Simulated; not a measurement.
# Fe (Im-3m): reference runs, part 2 of 2

Earlier steps stand in the parts before.

### 7 Single point, PBEsol, collinear spin, ferromagnetic start, 12.02 Å³/atom

The input, input.yaml:

```yaml
crystal:
  lattice:
    - [-1.443, 1.443, 1.443]
    - [1.443, -1.443, 1.443]
    - [1.443, 1.443, -1.443]
  atoms:
    - { symbol: Fe, position: [0.0, 0.0, 0.0], spin: 3.0 }
hamiltonian:
  xc: pbesol
  pseudopotentials: { kind: paw }
magnetization:
  spin_polarized: true
kpoints:
  mp_grid: { grid: [13, 13, 13] }
scf:
  occupations: { method: fermi_dirac, width: 0.05 }
output:
  forces: true
  stress: true
  eigenvalues: true
  write_density: true
  write_potential: true
  elf: true
  volumetric_format: npy
```

Potentials or basis: built-in PAW.

Command:

```console
> dft run input.yaml --threads 2 --pin off --max-ram 5632MiB --backend cpu --events-out ev --progress --plain --runs-dir out
```

Output:

```text
Warning: RAYON_NUM_THREADS=2 ignored (pool sized by the plan → 2); use --threads N
Engine: dft, x86_64-unknown-linux-gnu
Pseudopotentials: kind: paw
Pseudopotential: Fe, paw, valence charge 16, recommended cutoff 420 eV (normal), Fe.paw
Functional definition: PBEsol
  exchange = pbesol_x
  correlation = pbesol_c
Crystal: 1 atoms, lattice volume = 12.019 Å³
Basis set: ecut = 420 eV, 225 PW (Γ), exchange–correlation on 36×36×36 points (8 copies of the dense FFT grid, shifted against one another)
Bands: 14, of which v1, the nominal top of the filled ones, is band 8 counted from 1 (7 counted from 0)
Symmetry: 48 space group operations
Space group: Im-3m (ITA 229), of the structure as read, at distance tolerance 2.3e-5 Å
Magnetic group: BNS 229.140 (UNI 1642), of the structure as read, at distance tolerance 2.3e-5 Å
k-points: 84 of 2197
Non-local potential: Fe, projectors of the file, l = 0: 3, l = 1: 2, l = 2: 3, l = 3: 1
PAW form: soft (Blöchl's): semilocal exchange-correlation on the pseudo side does not see the compensation charge
PAW frozen core: Fe, regenerated for the run's functional, and the local potential with it (the file was generated under x = pbe(κ = 0.804, μ = 0.2195149727645171), c = pbe(β = 0.06672455060314922))
PAW one-centre angular grid: Fe, 590 points (default); XC on 64 Gauss nodes
Initial density: superposition of atomic densities (chi_scale 0.1, normalization cell)
Starting moments: Σ|m| = 3 μB on 1 of 1 site
Initial wavefunctions: pseudopotential atomic-orbital guess
Functional: x = pbesol(κ = 0.804, μ = 0.12345679012345678), c = pbesol(β = 0.046)
SCF iter   1: F=—  HF=-4449.051511 eV  |F-HF|=—  |Δ(HF+E_count)|=         —  Δρ=1.37e-1 (↑1.37e-1 ↓4.76e-2)  dr2=1.77e0  dr2_m=5.51e-1  M=2.121 μB ∫|m|=2.155 μB  β_m=0.30  ethr=3.10e-3  ⟨swp⟩=4.6  Hψ=11203  notcnv=0
Mixer restart at iter 1: flushing history
preconditioner: auto → none  [metal: Δε(μ)=0.042 eV  Ē_g=13.867 eV  σ=0.050 eV  W_gap=0.21  n_scr=0 (ndim 8)  ℏωp=30.3 eV  f_vac=0.000  D(μ)=1.02/eV (n_scr^D=12)]
SCF iter   2: F=—  HF=-4448.221499 eV  |F-HF|=—  |Δ(HF+E_count)|=   8.30e-1  Δρ=3.20e-2 (↑3.20e-2 ↓1.60e-2)  dr2=7.08e-2  dr2_m=3.74e-2  M=2.490 μB ∫|m|=2.554 μB  β_m=0.28  ethr=3.10e-3  ⟨swp⟩=3.2  Hψ=5912  notcnv=0  defer=160
SCF iter   3: F=—  HF=-4448.422613 eV  |F-HF|=—  |Δ(HF+E_count)|=   2.01e-1  Δρ=1.81e-2 (↑1.41e-2 ↓1.81e-2)  dr2=2.54e-3  dr2_m=2.65e-2  M=2.369 μB ∫|m|=2.440 μB  β_m=0.59  ethr=4.42e-4  ⟨swp⟩=2.9  Hψ=4693  notcnv=0  defer=168
SCF iter   4: F=—  HF=-4448.743121 eV  |F-HF|=—  |Δ(HF+E_count)|=   3.21e-1  Δρ=6.57e-3 (↑6.57e-3 ↓5.92e-3)  dr2=8.72e-4  dr2_m=3.54e-3  M=2.286 μB ∫|m|=2.384 μB  β_m=0.70  ethr=1.59e-5  ⟨swp⟩=2.8  Hψ=5068  notcnv=0  defer=170
SCF iter   5: F=—  HF=-4448.767648 eV  |F-HF|=—  |Δ(HF+E_count)|=   2.45e-2  Δρ=4.97e-3 (↑4.97e-3 ↓4.05e-3)  dr2=6.76e-3  dr2_m=1.76e-4  M=2.293 μB ∫|m|=2.403 μB  β_m=0.78  ethr=5.45e-6  ⟨swp⟩=2.7  Hψ=4981  notcnv=0  defer=165
SCF iter   6: F=—  HF=-4448.772412 eV  |F-HF|=—  |Δ(HF+E_count)|=   4.76e-3  Δρ=1.66e-3 (↑1.49e-3 ↓1.66e-3)  dr2=6.75e-6  dr2_m=2.73e-4  M=2.265 μB ∫|m|=2.380 μB  β_m=0.89  ethr=5.45e-6  ⟨swp⟩=2.0  Hψ=4535  notcnv=0  defer=170
SCF iter   7: F=—  HF=-4448.772429 eV  |F-HF|=—  |Δ(HF+E_count)|=   1.65e-5  Δρ=8.49e-4 (↑8.49e-4 ↓8.47e-4)  dr2=2.06e-7  dr2_m=7.92e-5  M=2.262 μB ∫|m|=2.378 μB  β_m=0.94  ethr=4.22e-8  ⟨swp⟩=2.2  Hψ=3163  notcnv=0  defer=170
SCF iter   8: F=—  HF=-4448.772425 eV  |F-HF|=—  |Δ(HF+E_count)|=   3.59e-6  Δρ=1.72e-4 (↑1.72e-4 ↓1.28e-4)  dr2=1.75e-7  dr2_m=2.46e-6  M=2.260 μB ∫|m|=2.376 μB  β_m=0.97  ethr=1.29e-9  ⟨swp⟩=2.0  Hψ=3724  notcnv=0  defer=170
SCF iter   9: F=—  HF=-4448.772425 eV  |F-HF|=—  |Δ(HF+E_count)|=   2.88e-7  Δρ=1.65e-5 (↑1.09e-5 ↓1.65e-5)  dr2=3.30e-9  dr2_m=2.05e-8  M=2.260 μB ∫|m|=2.376 μB  β_m=0.99  ethr=1.09e-9  ⟨swp⟩=2.0  Hψ=3090  notcnv=0  defer=170
SCF iter  10: F=-4448.772425 eV  HF=-4448.772425 eV  |F-HF|=6.02e-9  |Δ(HF+E_count)|=   2.37e-9  Δρ=5.77e-6 (↑5.77e-6 ↓3.43e-6)  dr2=7.16e-9  dr2_m=1.90e-10  M=2.260 μB ∫|m|=2.376 μB  ethr=2.06e-11  ⟨swp⟩=7.1  Hψ=12003  notcnv=0
SCF 1 converged in 10 iterations: F = -4448.772425 eV  dr2 = 7.16e-9
SCF converged after 10 iterations
Magnetization: 2.2601 μB (9.1301 up, 6.8699 down)
Absolute magnetization: 2.3760 μB (∫|ρ↑−ρ↓|, with the PAW one-centre terms)
Spin contamination: 0.0383 ħ² per cell (⟨S²⟩ above its minimum at these occupations)
Per-site moments (μB) at R_I (Å): [(2.307860658883537, 1.0309815925702797)]
Free energy (F): -4448.772425 eV
Harris-Foulkes:  -4448.772425 eV  (|F-HF|=6.02e-9)
Internal energy: -4448.762289 eV  (E = F + TS)
E sigma→0 (E₀):  -4448.767357 eV
Entropy (-TS):   -0.010136 eV (-10.136 meV/atom)
Fermi energy:    17.104714 eV
--- Per-component energies (eV) ---
  E_band       = -231.016390
  E_kinetic    = 348.863343
  E_local      = -2132.900247  (includes V_loc(G=0)·N_el)
  E_nonlocal   = 220.462154
  E_hartree    = 890.403479
  E_xc         = -116.433977
  E_vxc        = -150.516292  (∫ρ·V_xc dr)
  E_paw        = -1335.127159  (= ΣΔE_a)
  E_vpaw       = -297.728080  (= ΣTr[D̂ρ^β])
  E_aug_tail   = 0.000878  (compensation charges beyond the density's cutoff)
  E_ewald      = -2324.209962
  E_core_change = 0.179202  (= ΣΔE_core)
  E_smearing   = -0.010136  (= −TS)
  E_closure    = 0.000000  (closes the sum)
  Σ components = -4448.772425   (vs F -4448.772425, Δ=0.00e0)
--- Forces (eV/Å), atoms counted from 1 ---
  atom   1  Fe    -0.00000000     0.00000000     0.00000000
  max |Σ_I F_I| component: 7.29e-32 eV/Å
--- Stress (GPa, compression-positive) ---
      -17.935575      -0.000000       0.000000
       -0.000000     -17.935575       0.000000
        0.000000       0.000000     -17.935575
  P = ⅓ Tr σ = -17.9356 GPa (-179.356 kbar)
--- Band table (eV; the first three rows and the last of 168) ---
  k-point 0 ↑: bands = ["-70.6158", "-36.5803", "-36.5803", "-36.5803", "8.8530", "14.9048", "14.9048", "14.9048", "16.0718", "16.0718", "40.9114", "40.9114", "40.9114", "46.0199"]
  k-point 1 ↑: bands = ["-70.6122", "-36.6004", "-36.5870", "-36.5802", "9.0881", "14.8431", "14.8991", "15.0270", "16.0121", "16.0768", "39.5051", "40.5806", "40.7634", "45.1100"]
  k-point 2 ↑: bands = ["-70.6022", "-36.6557", "-36.6056", "-36.5801", "9.7659", "14.6750", "14.8516", "15.3763", "15.9079", "16.0934", "36.4974", "39.3929", "40.4364", "42.8650"]
  k-point 83 ↓: bands = ["-67.8056", "-34.2072", "-34.2035", "-34.2035", "14.4318", "14.4524", "19.3338", "19.3338", "19.4262", "26.1292", "27.0765", "27.0765", "33.2824", "33.7364"]
```

rho_z.tsv:

```text
# z_ang	rho[e/angstrom^3]	rho_spin[e/angstrom^3]
# format = dft-planar-average/11
# lattice	-1.443000000	1.443000000	1.443000000
# lattice	1.443000000	-1.443000000	1.443000000
# lattice	1.443000000	1.443000000	-1.443000000
# sites	1
# site	26	0.000000000	0.000000000	0.000000000
0.000000	3.263994e0	5.127599e-1
0.138853	3.030962e0	4.750941e-1
0.277705	2.443502e0	3.793794e-1
0.416558	1.745772e0	2.643819e-1
0.555411	1.143045e0	1.634467e-1
0.694264	7.195017e-1	8.991195e-2
[... 10 lines left out ...]
2.221644	2.443502e0	3.793794e-1
2.360497	3.030962e0	4.750941e-1
```

Wall time 1.2 s (2 threads of Intel Xeon 6975P-C (Granite Rapids), shared host); peak memory 0.33 GiB.

What came out:

| Item | Value |
| --- | --- |
| Free energy | -4448.7724 eV |
| Pressure | -17.9 GPa |
| Band gap on the k mesh | none (metal or under the smearing width) |
| Net moment | 2.26 μB per cell |
| Absolute moment | 2.38 μB per cell |
| Site moments | Fe +2.31 μB |

Caveat: the PAW data sets come from PBE, with cores solved anew for the run's functional, which leaves a small shift of forces and pressure.

### 8 Single point, PBEsol, collinear spin, ferromagnetic start, 12.26 Å³/atom (volume scaled by 1.02)

The input, input.yaml:

```yaml
crystal:
  lattice:
    - [-1.4525565699, 1.4525565699, 1.4525565699]
    - [1.4525565699, -1.4525565699, 1.4525565699]
    - [1.4525565699, 1.4525565699, -1.4525565699]
  atoms:
    - { symbol: Fe, position: [0.0, 0.0, 0.0], spin: 3.0 }
hamiltonian:
  xc: pbesol
  pseudopotentials: { kind: paw }
magnetization:
  spin_polarized: true
kpoints:
  mp_grid: { grid: [13, 13, 13] }
scf:
  occupations: { method: fermi_dirac, width: 0.05 }
output:
  forces: true
  stress: true
  eigenvalues: true
```

Command:

```console
> dft run input.yaml --threads 2 --pin off --max-ram 5632MiB --backend cpu --events-out ev --progress --plain --runs-dir out
```

Run time: 0.94 s. Hardware: 2 threads of Intel Xeon 6975P-C (Granite Rapids), shared host; peak memory 0.32 GiB.

Results (log left out):

| Property | Result |
| --- | --- |
| Free energy | -4448.7442 eV |
| Pressure | -19.6 GPa |
| Band gap on the k mesh | none (metal or under the smearing width) |
| Net moment | 2.33 μB per cell |
| Absolute moment | 2.45 μB per cell |
| Site moments | Fe +2.38 μB |

Caveat: the PAW data sets come from PBE, with cores solved anew for the run's functional, which leaves a small shift of forces and pressure.

### 9 Single point, PBEsol, collinear spin, ferromagnetic start, 12.50 Å³/atom (volume scaled by 1.04)

input.yaml, as its differences from that of step 8:

```diff
@@ -2,5 +2,5 @@
   lattice:
-    - [-1.4525565699, 1.4525565699, 1.4525565699]
-    - [1.4525565699, -1.4525565699, 1.4525565699]
-    - [1.4525565699, 1.4525565699, -1.4525565699]
+    - [-1.4619890197, 1.4619890197, 1.4619890197]
+    - [1.4619890197, -1.4619890197, 1.4619890197]
+    - [1.4619890197, 1.4619890197, -1.4619890197]
   atoms:
```

Potentials or basis: built-in PAW.

Command:

```console
> dft run input.yaml --threads 2 --pin off --max-ram 5632MiB --backend cpu --events-out ev --progress --plain --runs-dir out
```

It took 1.3 s on 2 threads of Intel Xeon 6975P-C (Granite Rapids), shared host; peak memory 0.32 GiB.

The run converged. Its results:

* Free energy: -4448.7137 eV
* Pressure: -20.9 GPa
* Band gap on the k mesh: none (metal or under the smearing width)
* Net moment: 2.40 μB per cell
* Absolute moment: 2.52 μB per cell
* Site moments: Fe +2.45 μB

Caveat: the PAW data sets come from PBE, with cores solved anew for the run's functional, which leaves a small shift of forces and pressure.

### 10 Single point, PBEsol, collinear spin, ferromagnetic start, 12.74 Å³/atom (volume scaled by 1.06)

The input, input.yaml:

```yaml
crystal:
  lattice:
    - [-1.4713013028, 1.4713013028, 1.4713013028]
    - [1.4713013028, -1.4713013028, 1.4713013028]
    - [1.4713013028, 1.4713013028, -1.4713013028]
  atoms:
    - { symbol: Fe, position: [0.0, 0.0, 0.0], spin: 3.0 }
hamiltonian:
  xc: pbesol
  pseudopotentials: { kind: paw }
magnetization:
  spin_polarized: true
kpoints:
  mp_grid: { grid: [13, 13, 13] }
scf:
  occupations: { method: fermi_dirac, width: 0.05 }
output:
  forces: true
  stress: true
  eigenvalues: true
  write_density: true
  write_potential: true
  elf: true
  volumetric_format: npy
```

Command:

```console
> dft run input.yaml --threads 2 --pin off --max-ram 5632MiB --backend cpu --events-out ev --progress --plain --runs-dir out
```

Run time: 2.2 s. Hardware: 2 threads of Intel Xeon 6975P-C (Granite Rapids), shared host; peak memory 0.32 GiB.

It converged, with:

- Free energy: -4448.6820 eV
- Pressure: -21.2 GPa
- Band gap on the k mesh: none (metal or under the smearing width)
- Net moment: 2.50 μB per cell
- Absolute moment: 2.63 μB per cell
- Site moments: Fe +2.56 μB

Caveat: the PAW data sets come from PBE, with cores solved anew for the run's functional, which leaves a small shift of forces and pressure.

### 11 Equation of state, PBEsol, collinear spin, ferromagnetic start

Potentials or basis: built-in PAW.

This step only gathers the single runs of the series.

Results:

```yaml
Equilibrium_volume: "10.86 Å³/atom (rough: see the caveat)"
Bulk_modulus: 275 GPa (rough)
```

Energy against volume, from the lowest point:
| volume (Å³/atom) | energy (meV/atom) |
| --- | --- |
| 11.298 | 0.00 |
| 11.538 | 16.75 |
| 11.778 | 38.41 |
| 12.019 | 63.80 |
| 12.259 | 92.03 |
| 12.499 | 122.55 |
| 12.740 | 154.20 |

Caveat: the fit is doubtful: noisy points or a state that changes with volume; the minimum lies near or beyond the end of the volumes run.

### 12 Summary

| task | cell | gap on the mesh (eV) | pressure (GPa) | moment (μB) |
| --- | --- | --- | --- | --- |
| single point | as given | none | -17.9 | 2.26 |
| single point | cell strained at random at fixed volume | none | -17.7 | 2.27 |
| equation of state | as given | - | - | - |

Alike in all rows: level PBEsol; potentials or basis built-in PAW; spin collinear, ferromagnetic start; k mesh 13 × 13 × 13; cutoff (eV) 420; smearing fermi-dirac 0.05 eV.

Caveats: the PAW data sets come from PBE, with cores solved anew for the run's functional, which leaves a small shift of forces and pressure (some runs); so large a pressure means that the cell lies far from this level's equilibrium, or that cutoff or potentials fall short (some runs); the fit is doubtful: noisy points or a state that changes with volume (some runs); the minimum lies near or beyond the end of the volumes run (some runs).

Absolute energies hang on the potentials; compare differences alone.
